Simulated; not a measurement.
# Structure relaxation of Pb₃O₄

All numbers below come from an electronic-structure code, DFT PBE, scalar-relativistic, plane waves, PAW. Cutoff 420 eV, Γ-centred k mesh, Gaussian smearing, no spin polarisation in the final step.

The start is a database structure of Pb₃O₄, space group P4_2/mbc (No. 135).

```xyz
28
Lattice="8.8940 0.0000 0.0000 0.0000 8.8940 0.0000 0.0000 0.0000 6.6460" Properties=species:S:1:pos:R:3 pbc="T T T"
Pb    1.4537    7.6093    3.3230
Pb    7.6093    7.4403    0.0000
Pb    1.2846    1.4537    0.0000
Pb    2.9933    3.1624    3.3230
Pb    5.7316    2.9933    0.0000
Pb    0.0000    4.4470    4.9845
Pb    4.4470    0.0000    1.6615
Pb    3.1624    5.9007    0.0000
Pb    0.0000    4.4470    1.6615
Pb    7.4403    1.2846    3.3230
Pb    5.9007    5.7316    3.3230
Pb    4.4470    0.0000    4.9845
O     7.6920    3.6085    3.3230
O     1.5246    2.9224    4.9845
O     8.0555    3.2450    0.0000
O     5.9716    1.5246    1.6615
O     2.9224    7.3694    1.6615
O     1.2020    5.2855    3.3230
O     5.2855    7.6920    0.0000
O     1.5246    2.9224    1.6615
O     3.2450    0.8385    3.3230
O     7.3694    5.9716    4.9845
O     2.9224    7.3694    4.9845
O     0.8385    5.6490    0.0000
O     3.6085    1.2020    0.0000
O     7.3694    5.9716    1.6615
O     5.9716    1.5246    4.9845
O     5.6490    8.0555    3.3230
```

Steps on the 4×4×4 mesh (28 atoms). 5 of 8 steps are shown, and the free energy counts from the last. Trial steps that were taken back and renewals of the plane-wave basis can be among the rows.

```
step  ΔF (meV/atom) V (Å³/atom) P (GPa) largest force component (eV/Å)
   1            8.6        18.78     3.42                           0.193
   2            7.4        20.34    -1.30                           0.075
   3            2.9        19.72    -0.01                           0.031
   6            0.1        19.66     0.21                           0.002
   8            0.0        19.76     0.04                           0.004
```

A final relaxation ran on a 4×4×4 mesh. The relaxed crystal, P4_2/mbc (No. 135):

Space group P4_2/mbc (No. 135). a = 9.038 Å, b = 9.038 Å, c = 6.774 Å, α = 90.00°, β = 90.00°, γ = 90.00°
```json
{"atom": "Pb", "site": "8h", "symmetry": "m..", "x": "0.1672", "y": "0.8538", "z": "0.5000"}
{"atom": "Pb", "site": "4d", "symmetry": "2.22", "x": "0.0000", "y": "0.5000", "z": "0.7500"}
{"atom": "O", "site": "8h", "symmetry": "m..", "x": "0.8663", "y": "0.4060", "z": "0.5000"}
{"atom": "O", "site": "8g", "symmetry": "..2", "x": "0.1708", "y": "0.3292", "z": "0.7500"}
```

For Pb₃O₄, the volume per atom is 19.76 Å³ and the density is 8.23 g/cm³. The energy over the elements is -1.018 eV/atom. The gap on the 4×4×4 mesh is 1.14 eV.

Energies over the elements count from the elements' standard structures at the same level (O₂ as a molecule), with no empirical corrections.

The final run used a 4×4×4 mesh on its 28-atom cell and 0.02 eV smearing. Spin–orbit coupling is left out.

A structure relaxed within its symmetry needn't be a true minimum.

Cost: 2 runs of about 15 core-minutes in all, on Arm Neoverse V2 (shared hosts).